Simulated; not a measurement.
## A plane-wave run on SrLi₂Ta₂O₇

Input file of the program:

```yaml
crystal:
  lattice:
    - [0.0, 3.961943, 0.0]
    - [3.961943, 0.0, 0.0]
    - [1.980972, 1.980972, -9.127746]
  atoms:
    - { symbol: Ta, position: [0.38532, 0.38532, 0.22936] }
    - { symbol: Ta, position: [0.61468, 0.61468, 0.77064] }
    - { symbol: O, position: [0.2817, 0.2817, 0.4366] }
    - { symbol: O, position: [0.7183, 0.7183, 0.5634] }
    - { symbol: O, position: [0.6014, 0.1014, 0.7972] }
    - { symbol: O, position: [0.1014, 0.6014, 0.7972] }
    - { symbol: O, position: [0.3986, 0.8986, 0.2028] }
    - { symbol: O, position: [0.8986, 0.3986, 0.2028] }
    - { symbol: Sr, position: [0.0, 0.0, 0.0] }
    - { symbol: O, position: [0.5, 0.5, 0.0] }
    - { symbol: Li, position: [0.75, 0.25, 0.5] }
    - { symbol: Li, position: [0.25, 0.75, 0.5] }
  symmetry: { tolerance: 0.0003 }
kpoints:
  mp_grid: { grid: [7, 7, 7], shift: [0, 0, 0] }
  band_path:
    path:
      - [0.0, 0.0, 0.0]
      - [0.5, 0.5, 0.5]
      - [0.5, 0.5, 0.25]
      - [0.0, 0.5, 0.0]
      - [0.0, 0.0, 0.0]
      - [0.0, 0.0, -0.5]
      - [0.0, 0.47644954, -0.26177523]
      - [0.0, 0.52355046, 0.26177523]
      - [0.0, 0.0, 0.0]
      - [0.5, 0.5, 0.5]
      - [0.47644954, 0.52355046, 0.5]
    npoints: 6
magnetization:
  spin_polarized: false
scf:
  occupations: { method: fermi_dirac }
  lower_state_search: "off"
  max_iter: 200
hamiltonian:
  pseudopotentials: { kind: paw }
  xc: pbe
basis:
  ecutwfc: 420
  fft_grid_basis: typed
output:
  forces: true
  stress: true
  eigenvalues: true
  bader: true
  populations: true
  elf: true
  write_potential: true
  volumetric_format: npy
  dos:
    e_range: [-12, 8]
    de: 0.05
    projected: { site_lists: { Li: [Li], O: [O], Sr: [Sr], Ta: [Ta] } }
checkpoint:
  read: saved_state
```

The saved state is an earlier solution for the same cell, perhaps on another mesh. 

Excerpt of what it printed:

```
Pseudopotentials: kind: paw
Pseudopotential: Ta, paw, valence charge 13, recommended cutoff 420 eV (normal), Ta.paw
Pseudopotential: O, paw, valence charge 6, recommended cutoff 420 eV (normal), O.paw
Pseudopotential: Sr, paw, valence charge 10, recommended cutoff 420 eV (normal), Sr.paw
Pseudopotential: Li, paw, valence charge 3, recommended cutoff 420 eV (normal), Li.paw
Functional definition: PBE
  exchange = pbe_x(kappa = kappa, mu = beta*pi^2/3)
  correlation = pbe_c(beta = beta)
Crystal: 12 atoms, lattice volume = 143.278 Å³
Basis set: ecut = 420 eV, 2819 PW (Γ), exchange–correlation on 54×54×128 points (8 copies of the dense FFT grid, shifted against one another)
Bands: 54, of which v1, the nominal top of the filled ones, is band 42 counted from 1 (41 counted from 0)
Symmetry: 16 space group operations
Space group: I4/mmm (ITA 139), of the structure as read, at distance tolerance 1.6e-3 Å
k-points: 40 of 343
Initial density: read from a saved state, or passed on in memory by an earlier SCF of this step, an earlier step, the calling program or the single point that the run made first
Functional: x = pbe(κ = 0.804, μ = 0.2195), c = pbe(β = 0.0667)
Free energy (F): -27806.4326 eV
Harris-Foulkes:  -27806.4326 eV  (|F-HF|=9.76e-8)
Internal energy: -27806.4326 eV  (E = F + TS)
E sigma→0 (E₀):  -27806.4326 eV
Entropy (-TS):    0.0000 eV (-0.001 meV/atom)
Fermi energy:    9.0948 eV
--- Per-component energies (eV) ---
  E_band       = -679.5563
  E_kinetic    = 2247.8440
  E_local      = -5439.3939  (includes V_loc(G=0)·N_el)
  E_nonlocal   = 499.7473
  E_hartree    = 1907.8676
  E_xc         = -1151.1873
  E_vxc        = -1260.5771  (∫ρ·V_xc dr)
  E_paw        = -20637.3463  (= ΣΔE_a)
  E_vpaw       = -542.9360  (= ΣTr[D̂ρ^β])
  E_aug_tail   = 0.0175  (compensation charges beyond the density's cutoff)
  E_ewald      = -5233.9815
  E_smearing   =  0.0000  (= −TS)
--- Forces (eV/Å), atoms counted from 1 ---
  atom   1  Ta     0.0000     0.0000     0.5596
  atom   2  Ta     0.0000     0.0000    -0.5596
  atom   3  O      0.0000     0.0000     0.0665
  atom   4  O      0.0000     0.0000    -0.0665
  atom   5  O      0.0000     0.0000     0.4524
  atom   6  O      0.0000     0.0000     0.4524
  atom   7  O      0.0000     0.0000    -0.4524
  atom   8  O      0.0000     0.0000    -0.4524
  atom   9  Sr     0.0000     0.0000     0.0000
  atom  10  O      0.0000     0.0000     0.0000
  atom  11  Li     0.0000     0.0000     0.0000
  atom  12  Li     0.0000     0.0000     0.0000
--- Stress (GPa, compression-positive) ---
        1.5964       0.0000       0.0000
        0.0000       1.5964       0.0000
        0.0000       0.0000       2.4395
  P = ⅓ Tr σ = 1.8775 GPa (18.775 kbar)
--- Löwdin populations: 12 sites ---
  site symbol       q [e]
     0     Ta     11.3782
     1     Ta     11.3782
     2      O      6.8962
     3      O      6.8962
     4      O      6.7927
     5      O      6.7927
     6      O      6.7927
     7      O      6.7927
     8     Sr      8.2632
     9      O      6.9168
    10     Li      2.2577
    11     Li      2.2577
  spilling = 0.0070 (of n_electrons = 84.0000)
--- Bader charges: 12 sites ---
  site symbol  charge [e]  shift [e]
     0     Ta      2.9063     0.0064
     1     Ta      2.9063     0.0064
     2      O     -1.3612     0.0028
     3      O     -1.3612     0.0028
     4      O     -1.2880     0.0020
     5      O     -1.2880     0.0020
     6      O     -1.2880     0.0020
     7      O     -1.2880     0.0020
     8     Sr      1.6070     0.0000
     9      O     -1.3397     0.0006
    10     Li      0.8973     0.0007
    11     Li      0.8973     0.0007
```

Origin: a database entry at a rescaled volume.

Timing: the run behind this (12 atoms in its input) took 2.1 min of wall time on one thread (processor not recorded). The program was a development build.
